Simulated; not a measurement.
Runs of the program on HgS. It takes space group Fm-3m (No. 225, cubic). The conventional cell has a = 5.582 Å, b = 5.582 Å, c = 5.582 Å, α = 90.00°, β = 90.00°, γ = 90.00°. Around Hg (site symmetry m-3m) lie 6 S at 2.79 Å. S (site symmetry m-3m) is surrounded by 6 Hg at 2.79 Å. Measurements of this composition are mostly on another form, of space group No. 152.

| task | level | spin | cell | points for each segment of the path | gap on the mesh (eV) | pressure (GPa) | relaxed volume (Å³/atom) |
| --- | --- | --- | --- | --- | --- | --- | --- |
| relaxation of cell and atoms | HSE06 | off | relaxed | - | none | 0.0 | 21.03 |
| band structure | HSEsol | off | as given | 4 | none | (a) | - |
| single point | HSE06 | SOC, no magnetisation | as given | - | none | -3.0 | - |
| relaxation of cell and atoms | HSEsol | off | relaxed | - | none | 0.0 | 20.29 |

Alike in all rows: potentials or basis built-in PAW; k mesh 4 × 4 × 4; cutoff (eV) 420; smearing fermi-dirac 0.05 eV; the mesh is coarse, so values aren't converged.

**Question.** Estimate the missing entries.

**Answer.** (a) -5.2.

Caveats: all runs use coarse meshes; the PAW data sets come from PBE, with cores solved anew for the run's functional, which leaves a small shift of forces and pressure; the plane-wave basis is chosen anew once the cell has moved, so the energies of steps on either side of that aren't comparable (some runs); the thresholds are loose for stress (some runs); spin-orbit coupling is left out, which moves the levels of the heavy elements (some runs).

A k mesh can miss the band edges, and rows without SOC leave out spin-orbit coupling on Hg.

A gap of «none» marks a metal or a gap under the smearing width.

Wall-clock times with 2 atoms in the input: HSEsol cell relaxation, 27 s; HSE06 cell relaxation, 29 s; HSE06 single point with spin-orbit coupling, 41 s; HSEsol band structure, 68 s. They ran on 2 threads of Arm Neoverse V1. Launch command: `dft run input.yaml --threads 2 --pin off --max-ram 5632MiB --backend cpu --events-out ev --progress --plain --runs-dir out`. This isn't a like-for-like benchmark. The hosts were shared with other jobs. The program was a development build.
